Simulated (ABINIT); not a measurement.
Crystal: SnSb (Stistaite).

```
CELL_PARAMETERS angstrom
2.15341 1.24327 3.57375
-2.15341 1.24327 3.57375
0.00000 -2.48655 3.57375
ATOMIC_POSITIONS crystal
Sb 0.50000 0.50000 0.50000
Sn 0.00000 0.00000 0.00000
```

Base run:

* Program: ABINIT 10.8.3 (patched build)
* Functional: PBE
* Potentials or basis: JTH PAW PBE v2.0
* Cutoff: 599 eV
* k mesh: 5 × 5 × 5
* Occupations: fermi-dirac, width 0.05 eV
* Spin: no spin polarisation

Its results: band gap on the k mesh none (metal or under the smearing width); pressure 1.6 GPa.

Task: After a change of settings the same cell gave: band gap on the k mesh none (metal or under the smearing width); pressure 2.8 GPa. Which change was it?
A. functional from PBE to PBEsol; k mesh from 5 × 5 × 5 to 3 × 3 × 3
B. k mesh from 5 × 5 × 5 to 8 × 8 × 8
C. k mesh from 5 × 5 × 5 to 3 × 3 × 3
D. functional from PBE to PBEsol; k mesh from 5 × 5 × 5 to 10 × 10 × 10

Result: C.

Caveats: some runs use coarse meshes.

Time and hardware: 12 timed runs behind this (inputs of 2 atoms) needed 5.7 to 66 s of wall time each (median 41 s), on one thread of AMD EPYC 9R45 (Zen 5). The hosts were shared with other jobs, which can slow a run.
